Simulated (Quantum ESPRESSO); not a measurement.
Si: band structure with LDA

The system is Si.

```
Si
1.0
     0.00000    2.72185    2.72185
     2.72185    0.00000    2.72185
     2.72185    2.72185    0.00000
Si
2
Cartesian
  2.7219 2.7219 2.7219
  4.0828 4.0828 4.0828
```

| Quantity | Value |
| --- | --- |
| Program | Quantum ESPRESSO 7.5 |
| Task | band structure |
| Functional | LDA |
| Potentials or basis | PseudoDojo 0.4.1 SR LDA standard |
| Cutoff | 435 eV |
| Density cutoff | 1742 eV |
| k mesh | 8 × 8 × 8 |
| Occupations | fermi-dirac, width 0.05 eV |
| Spin | no spin polarisation |
| Form of the LDA correlation | PW92 |
| Mixing beta | 0.5 |
| Most SCF iterations | 120 |
| SCF threshold | 4e-10 Ry |

```json
{
 "Pressure": "-2.5 GPa",
 "Band gap on the k mesh": "0.54 eV, indirect (least direct gap 2.53 eV)",
 "Band gap along the path": "0.50 eV, indirect (least direct gap 2.53 eV)"
}
```

Levels at the corners of the path, in eV from the valence-band top:
| point | band 1 | band 2 | band 3 | band 4 | band 5 | band 6 | band 7 | band 8 |
| --- | --- | --- | --- | --- | --- | --- | --- | --- |
| Γ | -11.91 | 0.00 | 0.00 | 0.00 | 2.53 | 2.53 | 2.53 | 3.09 |
| X | -7.80 | -7.80 | -2.83 | -2.83 | 0.63 | 0.63 | 9.91 | 9.91 |
| W | -7.64 | -7.64 | -3.84 | -3.84 | 4.20 | 4.20 | 4.90 | 4.90 |
| K | -8.21 | -7.21 | -4.29 | -2.41 | 1.12 | 4.05 | 7.38 | 7.88 |
| Γ | -11.91 | 0.00 | 0.00 | 0.00 | 2.53 | 2.53 | 2.53 | 3.09 |
| L | -9.60 | -6.96 | -1.19 | -1.19 | 1.39 | 3.31 | 3.31 | 7.52 |
| U | -8.21 | -7.21 | -4.29 | -2.41 | 1.12 | 4.05 | 7.38 | 7.88 |
| W | -7.64 | -7.64 | -3.84 | -3.84 | 4.20 | 4.20 | 4.90 | 4.90 |
| L | -9.60 | -6.96 | -1.19 | -1.19 | 1.39 | 3.31 | 3.31 | 7.52 |
| K | -8.21 | -7.21 | -4.29 | -2.41 | 1.12 | 4.05 | 7.38 | 7.88 |
| U | -8.21 | -7.21 | -4.29 | -2.41 | 1.12 | 4.05 | 7.38 | 7.88 |
| X | -7.80 | -7.80 | -2.83 | -2.83 | 0.63 | 0.63 | 9.91 | 9.91 |

It took 8.6 s on 1 thread of Arm Neoverse V1, with other jobs on the host, peak memory 0.09 GiB.

A hybrid or GW would open this gap; LDA tends to underestimate it.
